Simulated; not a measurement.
# Ni3Ge as a strained film

Level of theory: DFT PBEsol, scalar-relativistic, plane waves, PAW. (420 eV cutoff, 14×14×14 k-mesh, Gaussian smearing of 0.10 eV, no spin polarisation)

Reference structure (relaxed):

```
Ni Ge
1.0
     3.52491    0.00000    0.00000
     0.00000    3.52491    0.00000
     0.00000    0.00000    3.52491
Ni Ge
3 1
Direct
  0.50000 0.00000 0.50000
  0.00000 0.50000 0.50000
  0.50000 0.50000 0.00000
  0.00000 0.00000 0.00000
```

The a-b plane is strained alike in both directions, as on a substrate, while c and the atoms relax within the symmetry that the strain leaves. Stress is positive in compression; energies are free energies at the smearing used, per atom. In a metal the modulus and the response of c depend on the k mesh and the smearing, and in simple metals such as Al they can be off by tens of per cent.

```tsv
strain (%)	c (Å)	σ in plane (GPa)	ΔE (meV/atom)
-4.5	3.6880	18.69	51.89
-3.0	3.6352	11.22	21.47
-1.5	3.5810	5.04	5.00
+0.0	3.5249	0.00	0.00
+1.5	3.4677	-4.14	4.38
+3.0	3.4090	-7.48	16.40
+4.5	3.3467	-9.93	34.31
```

**Question.** Get the biaxial modulus twice, from the stresses and from the energies of the innermost pair.

**Answer.** From stress: M = −Δσ/Δε = (5.04 − (-4.14)) / 0.030 = 306 GPa. Two in-plane directions each store σε/2, so the energy density is Mε²: M = (mean ΔE)/(V ε²) = 4.69 meV / (10.949 Å³ × 0.015²) × 0.16022 GPa Å³/meV = 305 GPa. The two agree.

**Question.** How well does Mε², with M from the stresses, predict the outermost points?

**Answer.** 42.4 meV predicted against 51.9 computed at -4.5 %; 42.4 meV predicted against 34.3 computed at +4.5 %. Compression costs more than stretching, the usual sign of bonds that stiffen as they shorten.

**Question.** How does c respond, and up to what thickness can a film with 1 % or 2 % misfit stay coherent on a thick substrate?

**Answer.** c answers with ε_c = −1.07 ε. In an isotropic solid that ratio is 2ν/(1 − ν), so ν = r/(2 + r) = 0.35. A film of thickness h stores Mε²h per area, 30.6 mJ/m² per nm at 1 %. The Matthews–Blakeslee balance for pure edge misfit dislocations, h = b/(8πf(1 + ν)) × (ln(h/b) + 1), with b taken as the in-plane vector a = 3.52 Å, solved by iteration, gives 3.4 nm at f = 1 % and 1.1 nm at 2 %. This is an isotropic estimate in which the moduli cancel; the real Burgers vector, glide system, anisotropy and slow kinetics can shift it by a factor of a few, mostly upward.

Cost: 7 runs of about 11 core-minutes in all, on AMD EPYC 7R43 (Zen 3) (shared hosts).